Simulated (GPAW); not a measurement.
A run of GPAW 26.7.0:

File run.py:

```python
from ase import Atoms
from ase.dft.bandgap import bandgap
from ase.io import write
from ase.units import GPa
from gpaw import GPAW, PW

atoms = Atoms(['Nb', 'B', 'B'],
              cell=[[3.086, 0.0, 0.0],
                    [-1.543, 2.6725543961, 0.0],
                    [0.0, 0.0, 3.306]],
              scaled_positions=[[0.0, 0.0, 0.0],
                                [0.6666666667, 0.3333333333, 0.5],
                                [0.3333333333, 0.6666666667, 0.5]],
              pbc=True)

calc = GPAW(mode=PW(800),
            xc='PBE',
            kpts={'size': (10, 10, 8), 'gamma': True},
            occupations={'name': 'methfessel-paxton', 'order': 0, 'width': 0.02},
            nbands=21,
            convergence={'density': 1e-05, 'energy': 1e-05},
            maxiter=150,
            txt='gpaw.txt')
atoms.calc = calc
energy = atoms.get_potential_energy()
forces = atoms.get_forces()
stress = atoms.get_stress()
calc.write('gs.gpw')
write('result.traj', atoms)
print(f'Energy: {energy:.6f} eV')
print('Forces (eV/A):')
print(forces.round(4))
print('Stress (GPa):', (stress / GPa).round(3))
print('Fermi level:', round(calc.get_fermi_level(), 4), 'eV')
print(f'Gap: {bandgap(calc)[0]:.4f} eV, direct: {bandgap(calc, direct=True)[0]:.4f} eV')
```

Potentials or basis: GPAW PAW data sets (gpaw-data 1.2.1), pw.

Launch:

```console
$ OMP_NUM_THREADS=1 python run.py
```

Hardware: 1 thread of Arm Neoverse V1 (shared host).

Question: How long does it take, and how much memory?

Answer: Wall time 47 s on 1 thread of Arm Neoverse V1, on a shared host, peak memory 0.19 GiB. Counts: scf iterations 10, plane waves 1419, bands 21, k points 70.
